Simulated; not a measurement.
NbRu3 at several levels of theory

One geometry, relaxed with PBE, and single points on it; plane waves with PAW potentials, scalar-relativistic unless the row names spin-orbit coupling. No spin polarisation. Meshes are on the primitive cell of 4 atoms. Gaps are the least over mesh and band path; pressure is positive in compression. Smearing is Gaussian, 0.10 eV.

```
CELL_PARAMETERS angstrom
3.89393 0.00000 0.00000
0.00000 3.89393 0.00000
0.00000 0.00000 3.89393
ATOMIC_POSITIONS crystal
Nb 0.00000 0.00000 0.00000
Ru 0.00000 0.50000 0.50000
Ru 0.50000 0.00000 0.50000
Ru 0.50000 0.50000 0.00000
```

```tsv
level	cutoff (eV)	k mesh	gap (eV)	pressure (GPa)	rough cost with bands (core-min)
PBE	420	12×12×12	0	0.0	0.8
r2SCAN	500	12×12×12	0	-4.8	1.3
PBE with spin-orbit coupling	420	12×12×12	0	0.1	1.5
PBEsol	420	12×12×12	0	-9.1	0.8
```

Hardware used for the timed runs behind this: one thread of Intel Xeon Platinum 8259CL (Skylake/Cascade Lake). The hosts were shared with other jobs. The program was a development build.
